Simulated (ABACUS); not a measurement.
# ZrS2 (P-3m1) in ABACUS: settings compared

The runs below take ZrS2 through band structure, equation of state, with r2SCAN, LDA-PW92.

Everything below comes from runs of ABACUS 3.10.1. Logs are shortened: lines on timing, memory, paths and dates and some standing lists are left out, and cuts for length are marked.

**Experimental background.**

From “Stress-Tuned Optical Transitions in Layered 1T-MX2 (M= Hf, Zr, Sn; X= S, Se) Crystals”, 2022, arxiv:2210.12074, for a bulk crystal of ZrS2: band gap 1.68 eV (indirect).

The results are compared with them further down.

## 1. The structure

The structure is trigonal, space group P-3m1 (No. 164). The conventional cell has a = 3.691 Å, b = 3.691 Å, c = 6.041 Å, α = 90.00°, β = 90.00°, γ = 120.00°. Around Zr (site symmetry -3m) lie 6 S at 2.57 Å. S (site symmetry 3m) is surrounded by 3 Zr at 2.57 Å.

The cell is a database's computed one.

## 2. Band structure, r2SCAN

INPUT

```
INPUT_PARAMETERS
suffix              ZrS2
calculation         nscf
basis_type          lcao
pseudo_dir          ./
orbital_dir         ./
symmetry            -1
dft_functional      MGGA_X_R2SCAN+MGGA_C_R2SCAN
ecutwfc             100.0
pseudo_rcut         10
nspin               1
nbands              22
ks_solver           genelpa
smearing_method     fd
smearing_sigma      0.00367493
scf_thr             1e-07
scf_nmax            100
mixing_type         broyden
mixing_beta         0.7
mixing_tau          1
init_chg            file
out_band            1
```

STRU

```
ATOMIC_SPECIES
Zr 91.2240 Zr_ONCV_PBE-1.2.upf
S 32.0600 S_ONCV_PBE-1.2.upf

NUMERICAL_ORBITAL
Zr_confined-atom_8au_3s2p2d1f.orb
S_confined-atom_7au_2s2p1d.orb

LATTICE_CONSTANT
1.8897261246

LATTICE_VECTORS
3.6913825498 0.0000000000 0.0000000000
-1.8456912749 3.1968310632 0.0000000000
0.0000000000 0.0000000000 6.0410770100

ATOMIC_POSITIONS
Direct

Zr
0.0
1
0.0000000000 0.0000000000 0.0000000000 1 1 1

S
0.0
2
0.3333333333 0.6666666667 0.2379099700 1 1 1
0.6666666667 0.3333333333 0.7620900300 1 1 1
```

KPT

```
K_POINTS
12
Line
0.00000000 0.00000000 0.00000000 10 // G
0.50000000 0.00000000 0.00000000 10 // M
0.33333333 0.33333333 0.00000000 10 // K
0.00000000 0.00000000 0.00000000 10 // G
0.00000000 0.00000000 0.50000000 10 // A
0.50000000 0.00000000 0.50000000 10 // L
0.33333333 0.33333333 0.50000000 10 // H
0.00000000 0.00000000 0.50000000 1 // A
0.50000000 0.00000000 0.50000000 10 // L
0.50000000 0.00000000 0.00000000 1 // M
0.33333333 0.33333333 0.00000000 10 // K
0.33333333 0.33333333 0.50000000 1 // H
```

Potentials or basis: SG15 ONCV 1.2 PBE, DZP LCAO (the cutoffs set its grid).

Run with:

```bash
$ OMP_NUM_THREADS=1 mpirun -np 4 abacus > log
```

running log:

```text
ABACUS v3.10.1

               Atomic-orbital Based Ab-initio Computation at UStc

 ------------------------------------------------------------------------------------

 READING GENERAL INFORMATION
                           global_out_dir = OUT.ZrS2/
                           global_in_card = INPUT
                               pseudo_dir = ./
                              orbital_dir = ./
                                    DSIZE = 4
                                    GSIZE = 1

 READING UNITCELL INFORMATION
                                    ntype = 2
                  lattice constant (Bohr) = 1.88973
              lattice constant (Angstrom) = 1

 READING ATOM TYPE 1
                               atom label = Zr
                      L=0, number of zeta = 3
                      L=1, number of zeta = 2
                      L=2, number of zeta = 2
                      L=3, number of zeta = 1
             number of atom for this type = 1

 READING ATOM TYPE 2
                               atom label = S
                      L=0, number of zeta = 2
                      L=1, number of zeta = 2
                      L=2, number of zeta = 1
             number of atom for this type = 2

                        TOTAL ATOM NUMBER = 3
DIRECT COORDINATES
    atom                   x                   y                   z     mag                  vx                  vy                  vz
taud_Zr1            0.0000000000        0.0000000000        0.0000000000  0.0000        0.0000000000        0.0000000000        0.0000000000
taud_S1            0.3333333333        0.6666666667        0.2379099700  0.0000        0.0000000000        0.0000000000        0.0000000000
taud_S2            0.6666666667        0.3333333333        0.7620900300  0.0000        0.0000000000        0.0000000000        0.0000000000

                          Volume (Bohr^3) = 481.083
                             Volume (A^3) = 71.289

 Lattice vectors: (Cartesian coordinate: in unit of a_0)
             +3.69138                  +0                  +0
             -1.84569            +3.19683                  +0
                   +0                  +0            +6.04108
 Reciprocal vectors: (Cartesian coordinate: in unit of 2 pi/a_0)
            +0.270901           +0.156405                  -0
                   -0            +0.31281                  -0
                   +0                  -0           +0.165533
 The esolver type has been set to : ksdft_lcao

                PAO radial cut off (Bohr) = 10

 Read in pseudopotential file is Zr_ONCV_PBE-1.2.upf
                     pseudopotential type = NC
          exchange-correlation functional = PBE
                 nonlocal core correction = 0
                        valence electrons = 12
                                     lmax = 2
                           number of zeta = 0
                     number of projectors = 6
                           L of projector = 0
                           L of projector = 0
                           L of projector = 1
                           L of projector = 1
                           L of projector = 2
                           L of projector = 2
 XC functional updated to : MGGA_X_R2SCAN+MGGA_C_R2SCAN
          exchange-correlation functional = MGGA_X_R2SCAN+MGGA_C_R2SCAN
                PAO radial cut off (Bohr) = 10

 Read in pseudopotential file is S_ONCV_PBE-1.2.upf
                     pseudopotential type = NC
          exchange-correlation functional = PBE
                 nonlocal core correction = 0
                        valence electrons = 6
                                     lmax = 1
                           number of zeta = 0
                     number of projectors = 4
                           L of projector = 0
                           L of projector = 0
                           L of projector = 1
                           L of projector = 1
 XC functional updated to : MGGA_X_R2SCAN+MGGA_C_R2SCAN
          exchange-correlation functional = MGGA_X_R2SCAN+MGGA_C_R2SCAN
     initial pseudo atomic orbital number = 0

 SETUP THE ELECTRONS NUMBER
            electron number of element Zr = 12
      total electron number of element Zr = 12
             electron number of element S = 6
       total electron number of element S = 12
            AUTOSET number of electrons:  = 24
                           occupied bands = 12
                                   NLOCAL = 52
                                   NBANDS = 22
                                   NBANDS = 22
                                   NLOCAL = 52

%%%%%%%%%%%%%%%%%%%%%%%%%%%%%%%%%%%%%%%%%%%%%%%%%%%%%%%%%%%%%%%%%%%%%%%%%%%%%%%%%%%%%%%%%%%%%%%%%%%%%%%%%%
 Warning: the number of valence electrons in pseudopotential > 4 for Zr: [Kr] 4d2 5s2
 Pseudopotentials with additional electrons can yield (more) accurate outcomes, but may be less efficient.
 If you're confident that your chosen pseudopotential is appropriate, you can safely ignore this warning.
%%%%%%%%%%%%%%%%%%%%%%%%%%%%%%%%%%%%%%%%%%%%%%%%%%%%%%%%%%%%%%%%%%%%%%%%%%%%%%%%%%%%%%%%%%%%%%%%%%%%%%%%%%

 SETUP THE PLANE WAVE BASIS
 energy cutoff for charge/potential (unit:Ry) = 400
            fft grid for charge/potential = [ 45, 45, 75 ]
                        fft grid division = [ 5, 5, 5 ]
        big fft grid for charge/potential = [ 9, 9, 15 ]
                                     nbxx = 324
                                     nrxx = 40500

 SETUP PLANE WAVES FOR CHARGE/POTENTIAL
                    number of plane waves = 64909
                         number of sticks = 1345

 PARALLEL PW FOR CHARGE/POTENTIAL
     PROC   COLUMNS(POT)             PW
        1            336          16226
        2            337          16231
        3            336          16228
        4            336          16224
 --------------- sum -------------------
        4           1345          64909
                            number of |g| = 2854
                                  max |g| = 36.1782
                                  min |g| = 0

----------- Double Check Mixing Parameters Begin ------------
mixing_type: broyden
mixing_beta: 0.7
mixing_gg0: 1
mixing_gg0_min: 0.1
mixing_ndim: 8
----------- Double Check Mixing Parameters End ------------

 SETUP K-POINTS
                                    nspin = 1
                                   nkstot = 93
K-POINTS DIRECT COORDINATES
 KPOINTS    DIRECT_X    DIRECT_Y    DIRECT_Z  WEIGHT
       1  0.00000000  0.00000000  0.00000000  1.0000
       2  0.05000000  0.00000000  0.00000000  1.0000
       3  0.10000000  0.00000000  0.00000000  1.0000
       4  0.15000000  0.00000000  0.00000000  1.0000
       5  0.20000000  0.00000000  0.00000000  1.0000
       6  0.25000000  0.00000000  0.00000000  1.0000
[... 22 lines left out ...]
      29  0.06666667  0.06666667  0.00000000  1.0000
      30  0.03333333  0.03333333  0.00000000  1.0000
[... 63 further k points ...]

           k-point number in this process = 93
       minimum distributed K point number = 93

[... K-POINTS CARTESIAN COORDINATES: 93 rows ...]

[... K-POINTS DIRECT COORDINATES: 93 rows ...]

 SETUP PLANE WAVES FOR WAVE FUNCTIONS
     energy cutoff for wavefunc (unit:Ry) = 100
              fft grid for wave functions = [ 45, 45, 75 ]
                    number of plane waves = 9885
                         number of sticks = 379

 PARALLEL PW FOR WAVE FUNCTIONS
     PROC   COLUMNS(POT)             PW
        1             95           2473
        2             95           2473
        3             94           2468
        4             95           2471
 --------------- sum -------------------
        4            379           9885

 SET NONLOCAL PSEUDOPOTENTIAL PROJECTORS
 SET NONLOCAL PSEUDOPOTENTIAL PROJECTORS
 max number of nonlocal projetors among all species is 6

 -------------------------------------------
 NONSELF-CONSISTENT
 -------------------------------------------

 SETUP SEARCHING RADIUS FOR PROGRAM TO SEARCH ADJACENT ATOMS
                  longest orb rcut (Bohr) = 8
   longest nonlocal projector rcut (Bohr) = 2.54
                     search radius (Bohr) = 21.1
              searching radius is (Bohr)) = 21.1
         searching radius unit is (Bohr)) = 1.89
                         PeriodicBoundary = 1
                        Radius(unit:lat0) = 11.2
                                   glayer = [ 5, 5, 3 ]
                             glayer_minus = [ 4, 4, 2 ]

Find the coordinate range of the input atom(unit:lat0).
                                  min_tau = [ -22.1, -12.8, -12.1 ]
                                  max_tau = [ 24, 14.9, 16.7 ]
                                BoxNumber = [ 9, 9, 5 ]

 SETUP EXTENDED REAL SPACE GRID FOR GRID INTEGRATION
                          real space grid = [ 45, 45, 75 ]
                 big cell numbers in grid = [ 9, 9, 15 ]
             meshcell numbers in big cell = [ 5, 5, 5 ]
                        extended fft grid = [ 12, 12, 11 ]
                dimension of extened grid = [ 34, 34, 38 ]
                            UnitCellTotal = 75
              Atom number in sub-FFT-grid = 3
    Local orbitals number in sub-FFT-grid = 52
                                ParaV.nnr = 23832
                                 init_chg = file
 try to read charge from file
 Read in the charge density: OUT.ZrS2//ZrS2-CHARGE-DENSITY.restart
 try to read kinetic energy density from file
 Read in the kinetic energy density: OUT.ZrS2//ZrS2-TAU-DENSITY.restart

 LCAO ALGORITHM --------------- ION=   1  ELEC=   1--------------------------------
[... levels at 93 k points of this process ...]

 Density error is 0.00000000000
----------------------------------------------------------
     Energy           Rydberg                 eV
----------------------------------------------------------
 E_KohnSham     -136.1616651314      -1852.5744949556
 E_KS(sigma->0) -136.1616651211      -1852.5744948153
 E_Harris       -136.1616651314      -1852.5744949556
 E_band         -14.5143049261       -197.4772495048
 E_one_elec     -57.8430567005       -786.9951608635
 E_Hartree      35.8227750137        487.3938583579
 E_xc           -20.9242816988       -284.6894576605
 E_Ewald        -93.2171017252       -1268.2837345088
 E_entropy(-TS) -0.0000000206        -0.0000002807
 E_descf        0.0000000000         0.0000000000
 E_exx          0.0000000000         0.0000000000
 E_Fermi        0.5090728498         6.9262914541
----------------------------------------------------------

 charge density convergence is achieved
 final etot is -1852.5744950 eV
 EFERMI = 6.9262914541 eV

 STATE ENERGY(eV) AND OCCUPATIONS    NSPIN == 1
 1/93 kpoint (Cartesian) = 0.0000 0.0000 0.0000 (2040 pws)
       1       -44.8592      0.0215054
       2       -21.9299      0.0215054
       3       -21.7802      0.0215054
       4       -21.7802      0.0215054
       5       -6.98027      0.0215054
       6       -5.53735      0.0215054
[... 14 lines left out ...]
      21        16.6989    2.81261e-87
      22        19.5934        0.00000

 2/93 kpoint (Cartesian) = 0.013545 0.0078202 0.0000 (2030 pws)
       1       -44.8587      0.0215054
       2       -21.9286      0.0215054
       3       -21.7866      0.0215054
       4       -21.7815      0.0215054
       5       -6.95395      0.0215054
       6       -5.54486      0.0215054
[... 14 lines left out ...]
      21        16.8003    3.69529e-88
      22        19.4121        0.00000

 3/93 kpoint (Cartesian) = 0.027090 0.015640 0.0000 (2012 pws)
       1       -44.8575      0.0215054
       2       -21.9249      0.0215054
       3       -21.8051      0.0215054
       4       -21.7855      0.0215054
       5       -6.87689      0.0215054
       6       -5.56624      0.0215054
[... 14 lines left out ...]
      21        17.0932        0.00000
      22        18.8692        0.00000

 4/93 kpoint (Cartesian) = 0.040635 0.023461 0.0000 (2009 pws)
       1       -44.8556      0.0215054
       2       -21.9189      0.0215054
       3       -21.8337      0.0215054
       4       -21.7917      0.0215054
       5       -6.75495      0.0215054
       6       -5.59830      0.0215054
[... 14 lines left out ...]
      21        17.5463        0.00000
      22        18.0969        0.00000

 5/93 kpoint (Cartesian) = 0.054180 0.031281 0.0000 (2007 pws)
       1       -44.8531      0.0215054
       2       -21.9115      0.0215054
       3       -21.8692      0.0215054
       4       -21.7994      0.0215054
       5       -6.59818      0.0215054
       6       -5.63617      0.0215054
[... 14 lines left out ...]
      21        17.2734        0.00000
      22        18.0989        0.00000

 6/93 kpoint (Cartesian) = 0.067725 0.039101 0.0000 (1993 pws)
       1       -44.8504      0.0215054
       2       -21.9124      0.0215054
       3       -21.8990      0.0215054
       4       -21.8080      0.0215054
       5       -6.42173      0.0215054
       6       -5.67274      0.0215054
[... 14 lines left out ...]
      21        16.8117    2.94446e-88
      22        18.3854        0.00000

[... levels at 87 further k points ...]

 --------------------------------------------
 !FINAL_ETOT_IS -1852.574494955636 eV
 --------------------------------------------

 Output bands in file: OUT.ZrS2/BANDS_1.dat
```

It took 5.2 s on 4 MPI ranks of AMD EPYC 7R43 (Zen 3), shared host; peak memory 0.48 GiB.

What came out:

* Band gap along the path: 1.35 eV, indirect (least direct gap 1.97 eV)

Levels at the corners of the path, in eV from the Fermi level:
| point | band 9 | band 10 | band 11 | band 12 | band 13 | band 14 | band 15 | band 16 |
| --- | --- | --- | --- | --- | --- | --- | --- | --- |
| Γ | -3.57 | -0.79 | -0.79 | -0.72 | 1.25 | 1.25 | 2.13 | 4.75 |
| M | -3.22 | -3.06 | -2.38 | -1.92 | 0.84 | 2.97 | 3.24 | 5.43 |
| K | -4.03 | -2.70 | -2.70 | -2.15 | 1.88 | 2.89 | 2.89 | 4.71 |
| Γ | -3.57 | -0.79 | -0.79 | -0.72 | 1.25 | 1.25 | 2.13 | 4.75 |
| A | -3.54 | -2.28 | -0.89 | -0.89 | 1.22 | 1.22 | 2.47 | 5.04 |
| L | -3.34 | -2.92 | -1.72 | -1.50 | 0.68 | 2.96 | 3.25 | 5.03 |
| H | -3.81 | -2.59 | -2.47 | -2.47 | 1.99 | 2.66 | 2.66 | 5.23 |
| A | -3.54 | -2.28 | -0.89 | -0.89 | 1.22 | 1.22 | 2.47 | 5.04 |
| L | -3.34 | -2.92 | -1.72 | -1.50 | 0.68 | 2.96 | 3.25 | 5.03 |
| M | -3.22 | -3.06 | -2.38 | -1.92 | 0.84 | 2.97 | 3.24 | 5.43 |
| K | -4.03 | -2.70 | -2.70 | -2.15 | 1.88 | 2.89 | 2.89 | 4.71 |
| H | -3.81 | -2.59 | -2.47 | -2.47 | 1.99 | 2.66 | 2.66 | 5.23 |

Caveat: the atomic orbitals were generated for these runs and aren't a published set; the density is read from an earlier self-consistent run, whose mesh may be coarse; the potentials were made for another functional, which shifts forces and pressure; the basis of atomic orbitals isn't converged, which shifts pressures, moduli and gaps.

## 3. Equation of state, r2SCAN, 22.34 Å³/atom (volume scaled by 0.94)

run_abacus.py

```python
"""ABACUS run from a structure file: ASE reads it, the script writes STRU, KPT and INPUT."""
import re
import subprocess
from ase.io import read
from ase.units import Bohr

atoms = read("POSCAR")
atoms = atoms[(-atoms.numbers).argsort(kind="stable")]  # ABACUS lists atoms element by element
pseudo = {'Zr': 'Zr_ONCV_PBE-1.2.upf', 'S': 'S_ONCV_PBE-1.2.upf'}
orbital = {'Zr': 'Zr_confined-atom_8au_3s2p2d1f.orb', 'S': 'S_confined-atom_7au_2s2p1d.orb'}
magmoms = None
kmesh = [6, 6, 4]
params = {
    'suffix': 'ZrS2',
    'calculation': 'scf',
    'basis_type': 'lcao',
    'pseudo_dir': './',
    'orbital_dir': './',
    'symmetry': 1,
    'dft_functional': 'MGGA_X_R2SCAN+MGGA_C_R2SCAN',
    'ecutwfc': 100,
    'pseudo_rcut': 10,
    'nspin': 1,
    'nbands': 16,
    'ks_solver': 'genelpa',
    'smearing_method': 'fd',
    'smearing_sigma': 0.00367493,
    'scf_thr': 1e-07,
    'scf_nmax': 100,
    'mixing_type': 'broyden',
    'mixing_beta': 0.7,
    'cal_force': 1,
    'cal_stress': 1,
    'mixing_tau': 1,
    'out_mul': 1,
}

symbols = atoms.get_chemical_symbols()
elements = list(dict.fromkeys(symbols))
lines = ["ATOMIC_SPECIES"] + [f"{e} {atoms.get_masses()[symbols.index(e)]:.4f} {pseudo[e]}" for e in elements]
if orbital:
    lines += ["", "NUMERICAL_ORBITAL"] + [orbital[e] for e in elements]
lines += ["", "LATTICE_CONSTANT", f"{1 / Bohr:.10f}", "", "LATTICE_VECTORS"]
lines += [" ".join(f"{x:.10f}" for x in v) for v in atoms.cell]
lines += ["", "ATOMIC_POSITIONS", "Direct"]
for e in elements:
    lines += ["", e, "0.0", str(symbols.count(e))]
    for i, p in enumerate(atoms.get_scaled_positions(wrap=False)):
        if symbols[i] == e:
            mag = "" if magmoms is None else " mag " + " ".join(str(x) for x in (magmoms[i] if isinstance(magmoms[i], list) else [magmoms[i]]))
            lines.append(" ".join(f"{x:.10f}" for x in p) + " 1 1 1" + mag)
open("STRU", "w").write("\n".join(lines) + "\n")
open("KPT", "w").write("K_POINTS\n0\nGamma\n%d %d %d 0 0 0\n" % tuple(kmesh))
open("INPUT", "w").write("INPUT_PARAMETERS\n" + "".join(f"{k:<20s}{v}\n" for k, v in params.items()))

done = subprocess.run(['mpirun', '-np', '4', 'abacus'])
if done.returncode:
    raise SystemExit(done.returncode)
log = open("OUT.ZrS2/running_scf.log").read()
print("final energy (eV):", re.findall(r"FINAL_ETOT_IS (\S+)", log))
```

POSCAR

```
ZrS2
1.0
    3.6160270677      0.0000000000      0.0000000000
   -1.8080135339      3.1315713014      0.0000000000
    0.0000000000      0.0000000000      5.9177551207
Zr S
1 2
Direct
    0.0000000000      0.0000000000      0.0000000000
    0.3333333333      0.6666666667      0.2379099700
    0.6666666667      0.3333333333      0.7620900300
```

Potentials or basis: SG15 ONCV 1.2 PBE, DZP LCAO (the cutoffs set its grid).

Run with:

```bash
$ OMP_NUM_THREADS=1 python run_abacus.py > log
```

It took 37 s on 4 MPI ranks of AMD EPYC 7R43 (Zen 3), shared host; peak memory 0.48 GiB.

Results (log left out):

```
Free energy            : -1852.9481 eV
Pressure               : 7.1 GPa
Largest force          : 0.871 eV/Å
Band gap on the k mesh : 1.35 eV, indirect (least direct gap 2.01 eV)
Mulliken charges       : Zr +1.02; S -0.51 e
```

Caveat: the atomic orbitals were generated for these runs and aren't a published set; Mulliken charges move with the basis; the potentials were made for another functional, which shifts forces and pressure; the basis of atomic orbitals isn't converged, which shifts pressures, moduli and gaps.

(Part 1 of 2 ends here.)
